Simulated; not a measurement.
This script for an SCF with error handling of Pb, space group Fd-3m with the Python package of the program (0.2.0) holds a mistake.

Input file `POSCAR`:
```text
Pb
1.0
   0.00000000    3.43900006    3.43900006
   3.43900006    0.00000000    3.43900006
   3.43900006    3.43900006    0.00000000
Pb
2
Direct
   0.50000000    0.50000000    0.50000000
   0.75000000    0.75000000    0.75000000
```

Script `pb.py`:
```python
import dft as az
from ase.io import read

config = {
    'filling': 'fermi_dirac',
    'width_ev': 0.15,
}


def main() -> None:
    atoms = read('POSCAR', format='cif')
    cell = az.Crystal.from_ase(atoms)

    model = (
        cell.calculation()
        .functional(az.Functional.PBESOL)
        .basis(19 * az.Ha)
        .kpoints(5, center='gamma')
        .occupations(config['filling'], width=config['width_ev'])
    )

    token = az.CancelToken()


    def watch(event):
        if event['event'] == 'scf_iter':
            row = event['data']
            print(f'iteration {row["iter"]:2d}  Harris-Foulkes {row["harris_foulkes_ev"]:.5f} eV  residual {row["dr2_ev"]:.2e} eV')
            if row['dr2_ev'] < 1e-2:
                token.cancel()


    try:
        model.session().plan().execute(on_event=watch, cancel=token)
        print('finished before the stop was seen')
    except az.CancelledError:
        print('stopped by the token')


if __name__ == '__main__':
    main()
```

```console
$ python pb.py
Traceback (most recent call last):
  File "pb.py", line 41, in <module>
    main()
    ~~~~^^
  File "pb.py", line 11, in main
    atoms = read('POSCAR', format='cif')
  ...
AssertionError
$ echo $?
1
```
(Library frames cut from the traceback.)

Find the fault and give the corrected script.

The fault: the file is read under the wrong format. The change:

```diff
--- before
+++ after
@@ -10,3 +10,3 @@
 def main() -> None:
-    atoms = read('POSCAR', format='cif')
+    atoms = read('POSCAR', format='vasp')
     cell = az.Crystal.from_ase(atoms)
```

With that change:

`python pb.py` gives:
```text
iteration  1  Harris-Foulkes -23509.22845 eV  residual 4.47e-03 eV
stopped by the token
```

Absolute energies stand on the zero of these potentials, so only differences at equal settings mean something. A total without «per atom» is that of the cell as typed. Spin-orbit coupling, which matters for elements this heavy, is left out. This isn't the structure that Pb takes at ambient conditions. Run time: 2 s on 1 thread of Arm Neoverse V1 (shared host), peak memory 0.4 GiB.

(Lines on the test bed's own set-up are left out of the output.)
